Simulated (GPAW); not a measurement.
Wanted: an ASE script for a GPAW 26.7.0 run.

| Property | Result |
| --- | --- |
| Task | band structure |
| Functional | PBEsol |
| Potentials or basis | PAW data sets generated in the run's folder for this functional |
| Cutoff | 600 eV |
| Basis | pw |
| k mesh | 9 × 9 × 7 |
| Occupations | fermi-dirac, width 0.05 eV |
| Spin | collinear spin, ferromagnetic start, spin-orbit coupling |
| Starting moments | [0.0, 4.0] μB |
| Maxiter | 150 |
| Band path | GXMGZRAZ,XR,MA |
| Band points | 80 |
| spin axis theta (degrees) | 90 |
| spin axis phi (degrees) | 0 |
| Soc after scf | second variation |

MnPt:

```xyz
2
Lattice="2.8300 0.0000 0.0000 0.0000 2.8300 0.0000 0.0000 0.0000 3.6600" Properties=species:S:1:pos:R:3 pbc="T T T"
Pt    1.4150    1.4150    1.8300
Mn    0.0000    0.0000    0.0000
```

The input as run:

run.py

```python
import numpy as np
from ase import Atoms
from ase.dft.bandgap import bandgap
from ase.io import write
from ase.units import GPa
from gpaw import GPAW, PW, setup_paths
from gpaw.spinorbit import soc_eigenstates

setup_paths.insert(0, '.')

atoms = Atoms(['Pt', 'Mn'],
              cell=[[2.83, 0.0, 0.0],
                    [0.0, 2.83, 0.0],
                    [0.0, 0.0, 3.66]],
              scaled_positions=[[0.5, 0.5, 0.5],
                                [0.0, 0.0, 0.0]],
              pbc=True)
atoms.set_initial_magnetic_moments([0.0, 4.0])

calc = GPAW(mode=PW(600),
            xc='PBEsol',
            kpts={'size': (9, 9, 7), 'gamma': True},
            occupations={'name': 'fermi-dirac', 'width': 0.05},
            nbands=29,
            convergence={'density': 1e-05, 'energy': 1e-05},
            maxiter=150,
            txt='gpaw.txt')
atoms.calc = calc
energy = atoms.get_potential_energy()
forces = atoms.get_forces()
stress = atoms.get_stress()
calc.write('gs.gpw')
write('result.traj', atoms)
print(f'Energy: {energy:.6f} eV')
print('Forces (eV/A):')
print(forces.round(4))
print('Stress (GPa):', (stress / GPa).round(3))
print('Moments:', calc.get_magnetic_moments().round(3))
print('Fermi level:', round(calc.get_fermi_level(), 4), 'eV')
print(f'Gap: {bandgap(calc)[0]:.4f} eV, direct: {bandgap(calc, direct=True)[0]:.4f} eV')

path = atoms.cell.bandpath('GXMGZRAZ,XR,MA', npoints=80, eps=1e-4)
bs_calc = calc.fixed_density(kpts=path, symmetry='off', nbands=40,
                             convergence={'bands': 'CBM+6.0', 'eigenstates': 1e-6}, txt='bands.txt')
bs = bs_calc.band_structure()
bs.write('bs.json')
print(f'Gap on the path: {bandgap(bs_calc)[0]:.4f} eV')

soc = soc_eigenstates(bs_calc, theta=90, phi=0)
np.savetxt('soc_bands.dat', soc.eigenvalues(), fmt='%.4f')
mesh = soc_eigenstates('gs.gpw', theta=90, phi=0)
np.savetxt('soc_mesh.dat', mesh.eigenvalues(), fmt='%.4f')
print('Fermi level with spin-orbit coupling:', round(mesh.fermi_level, 4), 'eV')
```

Potentials or basis: PAW data sets generated in the run's folder for this functional, pw.

The run is started by

```console
$ gpaw-setup -f PBEsol Mn Pt
$ OMP_NUM_THREADS=1 python run.py
```

Results of the run:

```yaml
Pressure: -3.7 GPa
Band_gap_along_the_path: none (metal or under the smearing width)
Net_moment: 4.10 μB per cell
Site_moments: Pt +0.34; Mn +3.58 μB
```

Caveat: spin-orbit coupling was added after a scalar SCF, so levels and gaps hold it while energy, forces, pressure and moments don't; this program's spin-orbit splittings come out too wide for heavy elements.

Wall time 100 s on 1 thread of Arm Neoverse V2, with other jobs on the host, peak memory 0.44 GiB.
